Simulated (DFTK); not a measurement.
## TlBr under changes of volume

One of the cells (31.522 Å³/atom); the others are scaled copies at fixed shape and fractional positions:

```
Tl Br
1.0
     3.98000    0.00000    0.00000
     0.00000    3.98000    0.00000
     0.00000    0.00000    3.98000
Tl Br
1 1
Cartesian
  0.0000 0.0000 0.0000
  1.9900 1.9900 1.9900
```

| Item | Value |
| --- | --- |
| Program | DFTK 0.8.2 |
| Functional | PBE |
| Potentials or basis | dojo.nc.sr.pbe.v0_4_1.standard.upf (PBE) |
| Cutoff | 1007 eV |
| k mesh | 7 × 7 × 7 |
| Occupations | fermi-dirac, width 0.05 eV |
| Spin | no spin polarisation |

| volume (Å³/atom) | energy over the lowest point (meV/atom) | pressure (GPa) | gap on the mesh (eV) |
| --- | --- | --- | --- |
| 29.631 | 30.22 | 3.0 | 2.21 |
| 30.262 | 19.67 | 2.3 | 2.24 |
| 30.892 | 11.66 | 1.7 | 2.27 |
| 31.522 | 5.93 | 1.2 | 2.30 |
| 32.153 | ? | ? | ? |
| 32.783 | 0.31 | 0.3 | 2.35 |
| 33.414 | 0.00 | -0.1 | 2.38 |

**Question.** What does the run at 32.153 Å³/atom give?

**Answer.** Energy over the lowest point 2.22 meV/atom; pressure 0.7 GPa; gap on the mesh 2.33 eV.

Worked out: A Birch-Murnaghan fit of order 3 (a polynomial in V^(-2/3)) to the other rows has its minimum at 33.22 Å³/atom with B0 = V·E''(V) = 19.9 GPa and B' = 5.0. It gives 2.22 meV/atom at 32.153 Å³/atom, against the run's 2.22, and -dE/dV = 0.7 GPa, against 0.7. A straight line through the other rows of the gap, of slope 1.4 eV per unit of ln V (its deformation potential), gives 2.33 eV, against the run's 2.33.

Energies are extrapolated to zero smearing.

Caveats: spin-orbit coupling is left out, which as a rule narrows the gap of such compounds by several tenths of an eV; an odd mesh through Γ misses points on the zone boundary, where band edges often lie.

Run times: 7 timed runs behind this (PBE single point; inputs of 2 atoms) took 29 to 36 s of wall time each (median 32 s), on one thread of Intel Xeon 6975P-C (Granite Rapids). Launch command: `julia --threads=1 run.jl`. The hosts were shared with other jobs.
